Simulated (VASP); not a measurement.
# ZrS (Fm-3m) in VASP: a series of runs, part 2 of 2

VASP 6.6.1. The steps go on from the part before.

### 5 Relaxation of cell and atoms, PW91

Contents of INCAR:

```
PREC = Accurate
ENCUT = 600
EDIFF = 1E-7
ISMEAR = -1
SIGMA = 0.05
LREAL = F
LASPH = T
NELM = 60
ALGO = Fast
ISIF = 3
LWAVE = F
LCHARG = F
GGA = 91
IBRION = 2
NSW = 40
EDIFFG = -0.01
```

Contents of KPOINTS:

```
regular mesh
0
Gamma
  9 9 9
```

Contents of POSCAR:

```
ZrS
1.0
    0.0000000000      2.6250000000      2.6250000000
    2.6250000000      0.0000000000      2.6250000000
    2.6250000000      2.6250000000      0.0000000000
Zr S
1 1
Direct
    0.0000000000      0.0000000000      0.0000000000
    0.5000000000      0.5000000000      0.5000000000
```

Potentials or basis: VASP PAW PBE potentials, release 64 (Zr_sv, S).

Run with:

```
$ cat potpaw_PBE.64/Zr_sv/POTCAR potpaw_PBE.64/S/POTCAR > POTCAR
$ mpirun -np 1 vasp_std > vasp.out
```

OUTCAR:

```text
PREC = Accurate
   ENCUT = 600
   EDIFF = 1E-7
   ISMEAR = -1
   LREAL = F
   LASPH = T
   NELM = 60
   ISIF = 3
   GGA = 91
   IBRION = 2
   NSW = 40
   EDIFFG = -0.01

 ion  position               nearest neighbor table
   1  0.000  0.000  0.000-   2 2.62   2 2.62   2 2.62   2 2.62   2 2.62   2 2.62
   2  0.500  0.500  0.500-   1 2.62   1 2.62   1 2.62   1 2.62   1 2.62   1 2.62

  LATTYP: Found a face centered cubic cell.
 ALAT       =     5.2500000000

  Lattice vectors:

 A1 = (   0.0000000000,   2.6250000000,   2.6250000000)
 A2 = (   2.6250000000,   0.0000000000,   2.6250000000)
 A3 = (   2.6250000000,   2.6250000000,   0.0000000000)

Analysis of symmetry for initial positions (statically):
=====================================================================
 Subroutine PRICEL returns:
 Original cell was already a primitive cell.

 Routine SETGRP: Setting up the symmetry group for a
 face centered cubic supercell.

 Subroutine GETGRP returns: Found 48 space group operations
 (whereof 48 operations were pure point group operations)
 out of a pool of 48 trial point group operations.

The static configuration has the point symmetry O_h .

Analysis of symmetry for dynamics (positions and initial velocities):
=====================================================================
 Subroutine PRICEL returns:
 Original cell was already a primitive cell.

 Routine SETGRP: Setting up the symmetry group for a
 face centered cubic supercell.

 Subroutine GETGRP returns: Found 48 space group operations
 (whereof 48 operations were pure point group operations)
 out of a pool of 48 trial point group operations.

The dynamic configuration has the point symmetry O_h .

 Subroutine INISYM returns: Found 48 space group operations
 (whereof 48 operations are pure point group operations),
 and found     1 'primitive' translations

----------------------------------------------------------------------------------------

                                     Primitive cell

[... 136 lines left out ...]
  ext. energy  EPLUGINS =         0.00000000
  ---------------------------------------------------
  free energy    TOTEN  =       -15.44247184 eV

  energy without entropy =      -15.43045139  energy(sigma->0) =      -15.43646162

------------------------ aborting loop because EDIFF is reached ----------------------------------------

  FORCE on cell =-STRESS in cart. coord.  units (eV):
  Direction    XX          YY          ZZ          XY          YZ          ZX
  --------------------------------------------------------------------------------------
  -------------------------------------------------------------------------------------
  Total       -0.2715006     -0.2715006     -0.2715006     -0.0000000      0.0000000      0.0000000
  in kB      -12.0244006    -12.0244006    -12.0244006     -0.0000000      0.0000000      0.0000000
  external PRESSURE =     -12.0244006 kB  Pullay stress =       0.0000000 kB
[... 59 lines left out ...]
--------------------------------------- Ionic step        3  -------------------------------------------

 number of electron      17.9999999 magnetization

 Free energy of the ion-electron system (eV)
  ---------------------------------------------------
  ext. energy  EPLUGINS =         0.00000000
  ---------------------------------------------------
  free energy    TOTEN  =       -15.44372675 eV

  energy without entropy =      -15.43190237  energy(sigma->0) =      -15.43781456

 E-fermi :  10.7589     XC(G=0): -11.3755

 val. band max:       10.6748297072   @ k =   0.4444   0.1111   0.0000
 cond. band min:      10.7884570540   @ k =  -0.4444   0.2222   0.1111
 fundamental gap:      0.1136273468
 Fermi energy:        10.7588715170

 k-point     1 :       0.0000    0.0000    0.0000
  band No.  band energies     occupation
      1     -39.0559      2.00000
      2     -17.1173      2.00000
      3     -17.1173      2.00000
      4     -17.1173      2.00000
      5      -5.0746      2.00000
      6       7.2419      2.00000
      7       7.2419      2.00000
      8       7.2419      2.00000
      9       9.4418      2.00000
     10       9.4418      2.00000
     11       9.4418      2.00000
     12      10.1210      1.99999
     13      10.1210      1.99999
[... 354 lines left out ...]
  band No.  band energies     occupation
      1     -39.0210      2.00000
      2     -17.3898      2.00000
      3     -17.2250      2.00000
      4     -17.2250      2.00000
      5      -4.2271      2.00000
      6       4.4364      2.00000
      7       6.3079      2.00000
      8       6.3079      2.00000
      9       7.4055      2.00000
     10      11.2689      0.00007
     11      13.1611      0.00000
     12      13.1611      0.00000
     13      13.9918      0.00000

 [... further k-points ...]

------------------------ aborting loop because EDIFF is reached ----------------------------------------

  FORCE on cell =-STRESS in cart. coord.  units (eV):
  Direction    XX          YY          ZZ          XY          YZ          ZX
  --------------------------------------------------------------------------------------
  -------------------------------------------------------------------------------------
  Total        0.0014694      0.0014694      0.0014694      0.0000000      0.0000000     -0.0000000
  in kB        0.0656811      0.0656811      0.0656811      0.0000000      0.0000000     -0.0000000
  external PRESSURE =       0.0656811 kB  Pullay stress =       0.0000000 kB
[... 17 lines left out ...]
  FREE ENERGIE OF THE ION-ELECTRON SYSTEM (eV)
  ---------------------------------------------------
  free  energy   TOTEN  =       -15.4437267532 eV

  energy  without entropy=      -15.4319023723  energy(sigma->0) =      -15.43781456

 reached required accuracy - stopping structural energy minimisation
```

CONTCAR:

```text
ZrS
   1.00000000000000
     0.0000000000000000    2.6169485028670150    2.6169485028670150
     2.6169485028670150    0.0000000000000000    2.6169485028670150
     2.6169485028670150    2.6169485028670150    0.0000000000000000
  Zr              S
     1     1
Direct
     0.0000000000000000    0.0000000000000000    0.0000000000000000
     0.5000000000000000    0.5000000000000000    0.5000000000000000

  0.00000000E+00  0.00000000E+00  0.00000000E+00
  0.00000000E+00  0.00000000E+00  0.00000000E+00
```

Run time: 66 s. Hardware: 1 thread of Intel Xeon 6975P-C (Granite Rapids), shared host; peak memory 0.18 GiB.

Results:

* Free energy: -15.4437 eV
* Relaxed volume: 17.92 Å³/atom
* Relaxed cell: a = 3.701 Å, b = 3.701 Å, c = 3.701 Å, α = 60.00°, β = 60.00°, γ = 60.00°
* Space group after relaxing (to 0.05 Å): Fm-3m (No. 225)
* Energy gained by relaxing: 0.6 meV/atom
* Ionic steps: 3
* Pressure after relaxing: 0.0 GPa

Step by step:
| step | energy change (eV) | largest force (eV/Å) | pressure (GPa) | volume (Å³) |
| --- | --- | --- | --- | --- |
| 1 | 0.0000 | 0.0000 | -1.20 | 36.18 |
| 2 | 0.0004 | 0.0000 | 1.46 | 35.47 |
| 3 | -0.0013 | 0.0000 | 0.01 | 35.84 |

Final structure:
```
Zr S
1.0
     0.00000    2.61695    2.61695
     2.61695    0.00000    2.61695
     2.61695    2.61695    0.00000
Zr S
1 1
Direct
  0.00000 0.00000 0.00000
  0.50000 0.50000 0.50000
```

Caveat: the bands computed are all filled at some k points, so no gap is given; the PAW data sets were made with another functional, which shifts forces and pressure a little.

### 6 The runs side by side

| level | pressure (GPa) | relaxed volume (Å³/atom) |
| --- | --- | --- |
| revPBE | 0.0 | 18.11 |
| BLYP | 0.0 | 18.92 |
| AM05 | 0.0 | 17.19 |
| PW91 | 0.0 | 17.92 |

Alike in all rows: task relaxation of cell and atoms; potentials or basis VASP PAW PBE potentials, release 64 (Zr_sv, S); no spin polarisation; cell relaxed; k mesh 9 × 9 × 9; cutoff (eV) 600; smearing fermi-dirac 0.05 eV.

Caveats: the bands computed are all filled at some k points, so no gap is given; the PAW data sets were made with another functional, which shifts forces and pressure a little.

Absolute energies hang on the potentials; compare differences alone.
